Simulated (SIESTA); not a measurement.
# Sr3SnO under changes of volume

One of the cells (26.844 Å³/atom); the others are scaled copies at fixed shape and fractional positions:

```
Sn Sr O
1.0
     5.12000    0.00000    0.00000
     0.00000    5.12000    0.00000
     0.00000    0.00000    5.12000
Sn Sr O
1 3 1
Direct
  0.00000 0.00000 0.00000
  0.50000 0.50000 0.00000
  0.50000 0.00000 0.50000
  0.00000 0.50000 0.50000
  0.50000 0.50000 0.50000
```

| Item | Value |
| --- | --- |
| Program | SIESTA 5.4.2 |
| Functional | PBE |
| Potentials or basis | PseudoDojo 0.4 standard (PBE files) |
| Basis | TZDP (energy shift 0.01 Ry; d shell added on Sr) |
| Grid cutoff | 800 Ry |
| Energy shift | 0.01 Ry |
| k mesh | 5 × 5 × 5 |
| Occupations | fermi-dirac, width 0.05 eV |
| Spin | no spin polarisation |

| volume (Å³/atom) | energy over the lowest point (meV/atom) | pressure (GPa) |
| --- | --- | --- |
| 25.233 | 21.33 | 4.0 |
| 25.770 | 10.14 | 2.7 |
| 26.307 | ? | ? |
| 26.844 | 0.00 | 0.4 |
| 27.380 | 0.19 | -0.5 |
| 27.917 | 3.45 | -1.4 |
| 28.454 | 9.42 | -2.2 |

What does the run at 26.307 Å³/atom give?

Energy over the lowest point 3.19 meV/atom; pressure 1.5 GPa.

Worked out: A Birch-Murnaghan fit of order 3 (a polynomial in V^(-2/3)) to the other rows has its minimum at 27.08 Å³/atom with B0 = V·E''(V) = 49 GPa and B' = 4.5. It gives 3.18 meV/atom at 26.307 Å³/atom, against the run's 3.19, and -dE/dV = 1.5 GPa, against 1.5.

Energies are extrapolated to zero smearing.

Caveats: semicore shells carry a single zeta, which can move pressures by several GPa and volumes by a few percent; the basis of atomic orbitals isn't converged, which shifts pressures, moduli and gaps.

Cost: 7 timed runs behind this (PBE single point; inputs of 5 atoms) took 2.1 to 2.4 min of wall time each (median 2.2 min), on one thread of Arm Neoverse V2. Launch command of the longest: `siesta Sr3SnO.fdf > Sr3SnO.out 2>&1`. The hosts were shared with other jobs, which can slow a run.
